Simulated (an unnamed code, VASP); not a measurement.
Given: the input of a run of VASP 6.6.1 on Ga3Se.

INCAR

```
ALGO = Normal ; EDIFF = 1E-7
ENCUT = 520 ; GGA = PS
ISIF = 2 ; ISMEAR = -1
LASPH = True ; LCHARG = False
LREAL = False ; LWAVE = False
NBANDS = 30 ; NELM = 60
PREC = Accurate ; SIGMA = 0.05
```

KPOINTS

```
k-points
0
Gamma
  6 6 6
```

POSCAR

```
Ga3Se
1.0
    4.4324650000      0.0000000000      0.0000000000
    0.0000000000      4.4324650000      0.0000000000
    0.0000000000      0.0000000000      4.4324650000
Se Ga
1 3
Direct
    0.0009510000      0.0023570000      0.0027340000
    0.5122880000      0.4914970000     -0.0003980000
    0.5063790000      0.0011830000      0.4970060000
    0.0050230000      0.4984880000      0.4909640000
```

Potentials or basis: VASP PAW PBE potentials, release 64 (Se, Ga_d).

Command:

```bash
$ cat potpaw_PBE.64/Se/POTCAR potpaw_PBE.64/Ga_d/POTCAR > POTCAR
$ mpirun -np 1 vasp_std > vasp.out
```

Task: Set up the same calculation for the unnamed code. Potentials there: all-electron LAPW, scalar-relativistic.

Result: As run (the cutoff follows the program's own potentials):

File input.yaml:

```yaml
crystal:
  lattice:
    - [4.432465, 0.0, 0.0]
    - [0.0, 4.432465, 0.0]
    - [0.0, 0.0, 4.432465]
  atoms:
    - { symbol: Se, position: [0.000951, 0.002357, 0.002734] }
    - { symbol: Ga, position: [0.512288, 0.491497, -0.000398] }
    - { symbol: Ga, position: [0.506379, 0.001183, 0.497006] }
    - { symbol: Ga, position: [0.005023, 0.498488, 0.490964] }
kpoints:
  mp_grid: { grid: [6, 6, 6] }
scf:
  occupations: { method: fermi_dirac, width: 0.05 }
hamiltonian:
  xc: pbesol
  pseudopotentials: { kind: all_electron, lapw: { basis_error: 0.001 } }
output:
  forces: true
  stress: true
  eigenvalues: true
  populations: true
```

Potentials or basis: all-electron LAPW, scalar-relativistic.

Run with:

```bash
$ dft run input.yaml --threads 2 --pin off --max-ram 8192MiB --backend cpu --events-out ev --progress --plain --runs-dir out
```

Both were run:

|  | VASP | unnamed code | unnamed code less VASP |
| --- | --- | --- | --- |
| gap on the k mesh at the Fermi level (eV) | none | none | - |
| pressure (GPa) | -3.5 | -3.6 | -0.03 |
| rms of the force components (eV/Å) | 0.034 | 0.033 | -0.0005 |

Atom by atom the forces differ by 0.001 eV/Å (rms over components). A gap of «none» marks a metal or a gap that the smearing closes. The unnamed code ran all-electron here, so the differences hold the error of VASP's frozen core and of both bases.

Caveats: the PAW data sets were made with another functional, which shifts forces and pressure a little (VASP).

Run times:

- unnamed code: 67 s of wall time on 2 threads of an Arm Neoverse V2, started by `dft run input.yaml --threads 2 --pin off --max-ram 8192MiB --backend cpu --events-out ev --progress --plain --runs-dir out`.

Each run was timed once on a shared host, so it is rough. A time includes anything else that the run computed. The unnamed code was a development build. These times show the scale of the cost.
